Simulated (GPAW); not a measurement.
Runs of GPAW 26.7.0 on ZrS2. Symmetry: P-3m1, No. 164, trigonal system. The conventional cell has a = 3.691 Å, b = 3.691 Å, c = 6.041 Å, α = 90.00°, β = 90.00°, γ = 120.00°. Around Zr (site symmetry -3m) lie 6 S at 2.57 Å. S (site symmetry 3m) is surrounded by 3 Zr at 2.57 Å. The cell is a database's computed one.

```tsv
task	level	potentials or basis	spin	cell	k mesh	smearing	band path	band points	spin axis theta (degrees)	spin axis phi (degrees)	soc after scf	gap on the mesh (eV)	pressure (GPa)	largest force (eV/Å)
band structure	PBEsol	PAW data sets generated in the run's folder for this functional, pw	SOC, no magnetisation	as given	6 × 6 × 4	fermi-dirac 0.05 eV	GMKGALHA,LM,KH	80	0	0	second variation	0.98	-2.7	(c)
relaxation of cell and atoms	BLYP+D3(BJ)	PAW data sets generated in the run's folder for this functional, pw	off	relaxed to 5 GPa	8 × 8 × 5	fermi-dirac 0.05 eV	-	-	-	-	-	0.25	4.9	0.01
relaxation of cell and atoms	BLYP+D4	PAW data sets generated in the run's folder for this functional, pw	off	relaxed to 20 GPa	8 × 8 × 5	fermi-dirac 0.05 eV	-	-	-	-	-	none	20.0	-
single point	PBE	GPAW PAW data sets (gpaw-data 1.2.1), pw	off	as given	8 × 8 × 5	gaussian 0.029 eV	-	-	-	-	-	1.05	0.2	(a)
band structure	revPBE	the program's PAW data sets (release 1.2.1) made for this functional, pw	off	as given	8 × 8 × 5	fermi-dirac 0.05 eV	GMKGALHA,LM,KH	80	-	-	-	1.09	1.8	(b)
```

Alike in all rows: cutoff (eV) 600.

Q: Fill in the values left out.

A: (a) 0.02; (b) 0.08; (c) 0.18.

Caveats: this functional lacks dispersion, which binds the layers, so the pressure and a relaxed spacing across them are unreliable (some runs); the real-space grid changes only in steps as the cell moves (some runs); an odd mesh through Γ misses points on the zone boundary, where band edges often lie (some runs); spin-orbit coupling was added after a scalar SCF, so levels and gaps hold it while energy, forces, pressure and moments don't (some runs); this program's spin-orbit splittings come out too wide for heavy elements (some runs).

A k mesh can miss the band edges, and rows without SOC leave out spin-orbit coupling on Zr.

A gap of «none» marks a metal or a gap under the smearing width.

Wall times with 3 atoms in the input: PBE single point, 44 s; PBEsol band structure, 97 s; revPBE band structure, 1.8 min; BLYP+D4 cell relaxation, 10 min; BLYP+D3(BJ) cell relaxation, 16 min. They ran on one thread of Arm Neoverse V1. This isn't a like-for-like benchmark. The hosts were shared with other jobs, which can slow a run.
